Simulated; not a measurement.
What strain does to ZrS2 (P-3m1)

A 3-atom cell of ZrS2 (P-3m1) from a materials database, relaxed with r2SCAN+rVV10 in a PAW code. Space group P-3m1 (No. 164), trigonal; conventional cell a = 3.674 Å, c = 5.857 Å, 22.83 Å³ an atom. Zr has 6 S at 2.57 Å; S has 3 Zr at 2.57 Å.

The axes x, y and z are those of this cell:
```
Zr S
1.0
     3.67436    0.00000    0.00000
    -1.83718    3.18209    0.00000
     0.00000    0.00000    5.85714
Zr S
1 2
Direct
  0.00000 0.00000 0.00000
  0.66667 0.33333 0.75376
  0.33333 0.66667 0.24624
```

Unstrained: With PBE the valence top lies at k = (-0.089, 0.042, 0) and the conduction bottom at L, 0.877 eV higher; the smallest vertical gap, at Γ, is 1.502 eV. r2SCAN gives an indirect gap of 1.181 eV, from k = (-0.089, 0.042, 0) to L; the least direct gap is 1.811 eV at Γ. With HSE06 the valence top lies at k = (-0.089, 0.042, 0) and the conduction bottom at L, 1.666 eV higher; the smallest vertical gap, at Γ, is 2.381 eV. Meshes: PBE 12×12×4, r2SCAN 12×12×4, HSE06 6×6×4. Strains are changes of length per length. After each strain the atoms were relaxed again with r2SCAN+rVV10 within the symmetry that the strain leaves, so tilts or polar shifts that break it weren't tested; points keep the names that they have in the unstrained zone. Calculated for a static, non-magnetic cell.

Changes of the least gap in eV (an overlap counts as a negative gap):
```csv
strain,volume change (%),space group,PBE,r2SCAN,HSE06
"epitaxial +1.55 % in the xy plane, free normal strain -0.78 %",+2.3,P-3m1,+0.069,+0.068,+0.081
uniaxial +5.64 % along y,+5.6,C2/m,+0.082,+0.074,+0.087
```

Epitaxial +1.55 % in the xy plane, free normal strain -0.78 %. HSE06: the gap goes from 1.666 to 1.747 eV (+0.081 eV); the edges go from (-0.089, 0.042, 0) → L to Γ–K (0.11) → L. Stress change with PBE, compression positive: xx -2.29, yy -2.29, zz -0.13 GPa.

Uniaxial +5.64 % along y, other directions held. HSE06: the gap goes from 1.666 to 1.753 eV (+0.087 eV); the edges go from (-0.089, 0.042, 0) → L to (-0.099, 0.047, 0) → L. Stress change with PBE, compression positive: xx -1.27, yy -6.53, zz -0.62, yz -0.10 GPa.

Where an edge lies off the special points, it is a point of the mesh or the k point where a search put PBE's edge or least direct gap, reused for the other functionals, whose own edges may lie a little apart.

Coordinates of k points refer to the reciprocal vectors of the primitive cell of the runs.

The meshes of the hybrids are coarse, so their gaps aren't converged to the digits shown.

Wall-clock times with 3 atoms in the input: PBE single point (3 runs), 1.2 to 2.5 s each; r2SCAN single point (3 runs), 2.7 to 6.2 s each; HSE06 single point (3 runs), 40 to 64 s each. They ran on 4 threads of Arm Neoverse V2 or Intel Xeon Platinum 8259CL (Skylake/Cascade Lake). Launch command: `dft run input.yaml --threads 4 --pin off --max-ram 5529MiB --backend cpu --events-out ev --progress --plain --runs-dir out`. This isn't a like-for-like benchmark. The hosts were shared, so the times are rough. The program was a development build.
